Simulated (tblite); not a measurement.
# BeTe at GFN1-xTB (tblite): moving one setting at a time

Aim: start from a run with usual settings and see what each changed setting does to the results.

Computed with tblite 0.8.0 (GFN1-xTB (tblite), atoms fixed, no spin polarisation, unless a step's input says otherwise).

**Experimental background.**

The cubic cell edge of zincblende BeTe is given as 5.627 Å, an experimental value quoted from earlier work [1], and as 5.626 Å in reference works [2, 3], one of which places it at room temperature [3]. Either serves to check a calculated lattice constant, though not at the level of the last digit. A compiled Be–Te bond length of 2.41 Å [4] is an old value, about 0.03 Å shorter than the cell edge implies, and the cell edge is the better reference.

Two experimental values of the absolute gap, 2.7 and 2.8 eV, are quoted from earlier work [1]. The gap is identified as indirect, with the conduction band minimum at X, on the strength of a band-structure calculation [1]. A calculation without spin-orbit coupling places the valence band maximum too low, and so overestimates this gap by roughly 0.3 eV relative to one that includes it.

Angle-resolved photoemission on a 100 nm film grown by molecular beam epitaxy on GaAs(100), with a Te-rich (2×1) surface, gives two energies relative to the valence band maximum. A peak near −1 eV is assigned, with the help of calculated spectra, to the split-off band close to Γ [1]; it approximates the spin-orbit splitting there. A non-dispersive peak at −5.5 eV is attributed to a high density of states near X in the lower valence bands [1], and is better compared with a density of states than with a single band energy.

Sources

[1] "The band structure of BeTe - a combined experimental and theoretical study" (1997, arXiv:cond-mat/9712266)
[2] a printed reference work, on cubic zinc sulfide structure type and related compounds
[3] a printed reference work, on general properties of tetrahedral semiconductors
[4] a printed reference work, on covalent radii and interatomic distances in crystals

The runs below aren't set against these values.

### 1 The starting structure

It takes space group F-43m (No. 216, cubic). The conventional cell has a = 5.657 Å, b = 5.657 Å, c = 5.657 Å, α = 90.00°, β = 90.00°, γ = 90.00°. Be (site symmetry -43m) has 4 Te at 2.45 Å as nearest neighbours. Te (site symmetry -43m) is surrounded by 4 Be at 2.45 Å.

Structure file:

```cif
data_structure
_symmetry_space_group_name_H-M 'F-43m'
_symmetry_Int_Tables_number 216
_cell_length_a 5.6572
_cell_length_b 5.6572
_cell_length_c 5.6572
_cell_angle_alpha 90.000
_cell_angle_beta 90.000
_cell_angle_gamma 90.000
_cell_volume 181.06
loop_
_atom_site_label
_atom_site_type_symbol
_atom_site_symmetry_multiplicity
_atom_site_Wyckoff_symbol
_atom_site_fract_x
_atom_site_fract_y
_atom_site_fract_z
_atom_site_occupancy
Be1 Be 4 a 0.00000 0.00000 0.00000 1
Te1 Te 4 d 0.25000 0.25000 0.75000 1
```

The structure type (zincblende) is imposed and need not be the compound's stable one.

### 2 The reference run

File run.py:

```python
import json
from ase import Atoms
from ase.build import make_supercell
from ase.units import Bohr, GPa, Hartree
from tblite.interface import Calculator

atoms = Atoms(['Be', 'Te'],
              cell=[[0.0, 2.828624, 2.828624], [2.828624, 0.0, 2.828624], [2.828624, 2.828624, 0.0]],
              scaled_positions=[[-0.0, 0.0, 0.0], [0.25, 0.25, 0.25]],
              pbc=True)
cluster = make_supercell(atoms, [[-2, 2, 2], [-2, -2, 2], [2, -2, 2]])
calc = Calculator('GFN1-xTB', cluster.numbers, cluster.positions / Bohr, lattice=cluster.cell[:] / Bohr, periodic=cluster.pbc)
calc.set('temperature', 0.02 / Hartree)
calc.set('max-iter', 150)
res = calc.singlepoint()
levels = res.get('orbital-energies') * Hartree
nv = round(res.get('orbital-occupations').sum() / 2)
cells = len(cluster) // len(atoms)
out = {'energy_per_cell': res.get('energy') * Hartree / cells, 'homo': levels[nv - 1], 'lumo': levels[nv],
       'stress': (-res.get('virial') * Hartree / cluster.get_volume() / GPa).tolist(), 'charges': res.get('charges')[:len(atoms)].tolist(), 'electrons': 2 * nv / cells}
json.dump(out, open('results.json', 'w'))
for key, value in out.items():
    print(key, value)
```

Command:

```
> python run.py
```

Standard output:

```text
------------------------------------------------------------
  cycle        total energy    energy error   density error
------------------------------------------------------------
      1     -150.4735972551  -1.5055636E+02   8.7215426E-01
      2     -150.7050657724  -2.3146852E-01   5.3207779E-01
      3     -150.7059449800  -8.7920761E-04   5.0739468E-02
      4     -150.7060074835  -6.2503481E-05   1.1949093E-03
      5     -150.7060075126  -2.9109913E-08   3.9129612E-04
      6     -150.7060075300  -1.7406251E-08   2.3704098E-06
------------------------------------------------------------

 total:                                   2.171 sec
energy_per_cell -128.15372959658342
homo -10.258140537136645
lumo -5.8784077898735845
stress [[-4.030842361976671, -9.131131305670887e-07, 9.131131404040211e-07], [-9.131131304314652e-07, -4.030842361976591, 9.131131261663807e-07], [9.131131404698322e-07, 9.131131260863519e-07, -4.0308423619766005]]
charges [0.13112242839709287, -0.131114332043533]
electrons 8.0
```

It took 2.7 s on 1 thread of Arm Neoverse V1, shared host; peak memory 0.14 GiB.

Gap 4.38 eV; pressure -4.0 GPa. The 64 atoms of the cluster fold only a few k-points onto the zone centre, so gap and energy may not be converged in the cluster's size.

### 3 Change: accuracy = 10.0

Changes to run.py since step 2:

```diff
@@ -14,2 +14,3 @@
 calc.set('max-iter', 150)
+calc.set('accuracy', 10.0)
 res = calc.singlepoint()
```

Command:

```
> python run.py
```

Standard output:

```text
------------------------------------------------------------
  cycle        total energy    energy error   density error
------------------------------------------------------------
      1     -150.4735974711  -1.5055636E+02   8.7215426E-01
      2     -150.7050659870  -2.3146852E-01   5.3207779E-01
      3     -150.7059451946  -8.7920761E-04   5.0739466E-02
      4     -150.7060076981  -6.2503508E-05   1.1949093E-03
      5     -150.7060077272  -2.9109827E-08   3.9129612E-04
      6     -150.7060077446  -1.7406308E-08   2.3704101E-06
------------------------------------------------------------

 total:                                   1.609 sec
energy_per_cell -128.15372977903485
homo -10.258140542515585
lumo -5.87840779644254
stress [[-4.030849195764935, -9.131131324955026e-07, 9.131131217783573e-07], [-9.131131323807646e-07, -4.030849195764948, 9.13113112149609e-07], [9.131131215517709e-07, 9.131131118607248e-07, -4.030849195764865]]
charges [0.13112242805017016, -0.13111433169669195]
electrons 8.0
```

Run time: 2.2 s. Hardware: 1 thread of Arm Neoverse V1, shared host; peak memory 0.13 GiB.

Against the reference run the gap moves by 0.00 eV and the energy by 0.0 meV/atom.

### 4 Change: mixer-damping = 0.1

Changes to run.py since step 3:

```diff
@@ -14,3 +14,3 @@
 calc.set('max-iter', 150)
-calc.set('accuracy', 10.0)
+calc.set('mixer-damping', 0.1)
 res = calc.singlepoint()
```

Command:

```
> python run.py
```

Standard output:

```text
------------------------------------------------------------
  cycle        total energy    energy error   density error
------------------------------------------------------------
      1     -150.4735972551  -1.5055636E+02   8.7215426E-01
      2     -150.5717056073  -9.8108352E-02   7.8449701E-01
      3     -150.4838783868   8.7827220E-02   2.1659910E-01
      4     -150.6803683089  -1.9648992E-01   6.4530373E-02
      5     -150.7059981329  -2.5629824E-02   1.5393190E-03
      6     -150.7060075122  -9.3793048E-06   1.3405318E-03
      7     -150.7060075274  -1.5177108E-08   2.6437872E-05
      8     -150.7060075299  -2.5099212E-09   2.2175382E-06
------------------------------------------------------------

 total:                                   2.246 sec
energy_per_cell -128.1537295964999
homo -10.258140616483939
lumo -5.878411685237611
stress [[-4.030847732358977, -9.130739183351996e-07, 9.130739390925716e-07], [-9.13073918491974e-07, -4.030847732358928, 9.130739385216394e-07], [9.130739383856174e-07, 9.130739386295801e-07, -4.030847732358977]]
charges [0.13112182410423268, -0.1311116436810619]
electrons 8.0
```

Run time: 2.8 s. Hardware: 1 thread of Arm Neoverse V1, shared host; peak memory 0.14 GiB.

Against the reference run the gap moves by 0.00 eV and the energy by 0.0 meV/atom.

### 5 Change: method = IPEA1-xTB

Changes to run.py since step 4:

```diff
@@ -11,6 +11,5 @@
 cluster = make_supercell(atoms, [[-2, 2, 2], [-2, -2, 2], [2, -2, 2]])
-calc = Calculator('GFN1-xTB', cluster.numbers, cluster.positions / Bohr, lattice=cluster.cell[:] / Bohr, periodic=cluster.pbc)
+calc = Calculator('IPEA1-xTB', cluster.numbers, cluster.positions / Bohr, lattice=cluster.cell[:] / Bohr, periodic=cluster.pbc)
 calc.set('temperature', 0.02 / Hartree)
 calc.set('max-iter', 150)
-calc.set('mixer-damping', 0.1)
 res = calc.singlepoint()
```

Command:

```
> python run.py
```

Standard output:

```text
------------------------------------------------------------
  cycle        total energy    energy error   density error
------------------------------------------------------------
      1     -148.7453544237  -1.4913112E+02   9.3056229E-01
      2     -148.8180740657  -7.2719642E-02   6.2566033E-01
      3     -147.4098435240   1.4082305E+00   3.2288554E-01
      4     -149.1035574217  -1.6937139E+00   1.5839021E-02
      5     -149.1070844429  -3.5270212E-03   3.2967399E-04
      6     -149.1070757570   8.6858788E-06   8.1659379E-04
      7     -149.1070844796  -8.7225515E-06   1.1761528E-05
      8     -149.1070844815  -1.9310562E-09   1.3202067E-07
------------------------------------------------------------

 total:                                   1.782 sec
energy_per_cell -126.79407608731331
homo -9.492365730397115
lumo -6.3922139397782445
stress [[-11.649973653835293, 4.9772780390220993e-14, -5.1167640764090124e-14], [4.933273849982516e-14, -11.649973653835373, -3.3807012545602245e-14], [-5.105277899406129e-14, -3.369403854788339e-14, -11.649973653835419]]
charges [0.060715703405109345, -0.060715703405104744]
electrons 8.0
```

Run time: 2.3 s. Hardware: 1 thread of Arm Neoverse V1, shared host; peak memory 0.13 GiB.

Totals of another method or basis aren't compared here.

### 6 Change: charge = 2.0

Changes to run.py since step 5:

```diff
@@ -11,3 +11,3 @@
 cluster = make_supercell(atoms, [[-2, 2, 2], [-2, -2, 2], [2, -2, 2]])
-calc = Calculator('IPEA1-xTB', cluster.numbers, cluster.positions / Bohr, lattice=cluster.cell[:] / Bohr, periodic=cluster.pbc)
+calc = Calculator('GFN1-xTB', cluster.numbers, cluster.positions / Bohr, lattice=cluster.cell[:] / Bohr, charge=2.0, periodic=cluster.pbc)
 calc.set('temperature', 0.02 / Hartree)
```

Command:

```
> python run.py
```

Standard output:

```text
------------------------------------------------------------
  cycle        total energy    energy error   density error
------------------------------------------------------------
      1     -149.7286815342  -1.4981144E+02   8.5460558E-01
      2     -149.9175040650  -1.8882253E-01   5.2260544E-01
      3     -149.9182880843  -7.8401932E-04   3.9121193E-02
      4     -149.9184746682  -1.8658382E-04   1.3198407E-03
      5     -149.9184746929  -2.4732600E-08   1.9306991E-04
      6     -149.9184747660  -7.3102854E-08   5.8633973E-06
------------------------------------------------------------

 total:                                   2.176 sec
energy_per_cell -127.48404653255749
homo -11.250143436536302
lumo -11.250143436533094
stress [[-4.154757906258389, -4.383363857475636e-07, 4.383363856254063e-07], [-4.3833638584169183e-07, -4.15475790625837, 4.383363770617434e-07], [4.3833638550314467e-07, 4.3833637689820997e-07, -4.154757906258174]]
charges [0.1397460943854587, -0.07722841690220773]
electrons 7.9375
```

It took 2.7 s on 1 thread of Arm Neoverse V1, shared host; peak memory 0.14 GiB.

A charged periodic cell is another system, so nothing is compared.

### 7 Change: cluster = 1x1x1

Changes to run.py since step 6:

```diff
@@ -10,4 +10,4 @@
               pbc=True)
-cluster = make_supercell(atoms, [[-2, 2, 2], [-2, -2, 2], [2, -2, 2]])
-calc = Calculator('GFN1-xTB', cluster.numbers, cluster.positions / Bohr, lattice=cluster.cell[:] / Bohr, charge=2.0, periodic=cluster.pbc)
+cluster = make_supercell(atoms, [[-1, 1, 1], [-1, -1, 1], [1, -1, 1]])
+calc = Calculator('GFN1-xTB', cluster.numbers, cluster.positions / Bohr, lattice=cluster.cell[:] / Bohr, periodic=cluster.pbc)
 calc.set('temperature', 0.02 / Hartree)
```

Command:

```
> python run.py
```

Standard output:

```text
------------------------------------------------------------
  cycle        total energy    energy error   density error
------------------------------------------------------------
      1     -18.61371351470  -1.8624058E+01   8.6183694E-01
      2     -18.66855276666  -5.4839252E-02   5.2798609E-01
      3     -18.66860119696  -4.8430302E-05   9.6827664E-02
      4     -18.66882731732  -2.2612036E-04   1.1921151E-03
      5     -18.66882845789  -1.1405761E-06   2.3430111E-04
      6     -18.66882845946  -1.5685799E-09   6.3629633E-05
      7     -18.66882846200  -2.5386342E-09   2.2996612E-08
------------------------------------------------------------

 total:                                   0.238 sec
energy_per_cell -127.0011744755398
homo -10.248923255167156
lumo -6.04512865200892
stress [[4.2905437019532835, -3.1820543830176096e-06, 3.1820543551054206e-06], [-3.1820543828543864e-06, 4.2905437019532675, 3.1820543295847757e-06], [3.1820543557109966e-06, 3.1820543301982274e-06, 4.290543701953325]]
charges [0.21496465246329022, -0.2149661500561902]
electrons 8.0
```

It took 0.79 s on 1 thread of Arm Neoverse V1, shared host; peak memory 0.11 GiB.

Against the reference run the gap moves by -0.18 eV and the energy by +576.3 meV/atom. One cell at the zone centre alone can't describe the crystal.

### 8 What moved

| change | ends | gap (eV) | energy (meV/atom) | pressure (GPa) | time |
| --- | --- | --- | --- | --- | --- |
| none | converged | 4.38 | 0 | -4.0 | 2.7 s |
| accuracy = 10.0 | converged | 0.00 | 0.0 | 0.0 | 2.2 s |
| mixer-damping = 0.1 | converged | 0.00 | 0.0 | 0.0 | 2.8 s |
| method = IPEA1-xTB | converged | -1.28 | – | -7.6 | 2.3 s |
| charge = 2.0 | converged | – | – | – | 2.7 s |
| cluster = 1x1x1 | converged | -0.18 | +576.3 | +8.3 | 0.79 s |

The first row holds values, the others changes from it. Keys are the program's: temperature in eV (tblite) or K (CP2K), cutoffs in Ry, CUTOFP in Å. Among the numerical settings, cluster = 1x1x1 moves the energy most (+576.3 meV/atom). The changed runs test settings; they are no properties of the crystal.
